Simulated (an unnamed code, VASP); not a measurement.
Two plane-wave programs on Cr

```
Cr
1.0
     0.00000    1.79231    1.79231
     1.79231    0.00000    1.79231
     1.79231    1.79231    0.00000
Cr
1
Direct
  0.00000 0.00000 0.00000
```

Alike in both runs: functional PBEsol; k mesh 8 × 8 × 8; occupations gaussian, width 0.1 eV; no spin polarisation.

The unnamed code relaxed the structure, and its values are those at the end. VASP's run is a single point on that final structure, the one shown.

|  | VASP | unnamed code |
| --- | --- | --- |
| version | VASP 6.6.1 | unnamed code |
| potentials or method | VASP PAW PBE potentials, release 64 (Cr_pv) | scalar-relativistic, plane waves, PAW |
| plane-wave cutoff (eV) | 520 | 420 |
| valence electrons in the cell | 12 | 14 |

|  | VASP | unnamed code | unnamed code less VASP |
| --- | --- | --- | --- |
| gap on the k mesh at the Fermi level (eV) | none | none | - |
| pressure (GPa) | -0.5 | 0.0 | +0.56 |

A gap of «none» marks a metal or a gap that the smearing closes. The functional is the same, so the differences come from potentials, cutoffs and numerics. The two sets of potentials don't hold the same shells in valence.

Caveats: the k mesh is coarse (spacing up to 0.38 Å⁻¹), so the values aren't converged; the PAW data sets were made with another functional, which shifts forces and pressure a little (VASP); the run has no spin polarisation. Spin polarisation is off, so any magnetic state and its effect on volume and gap are missing.
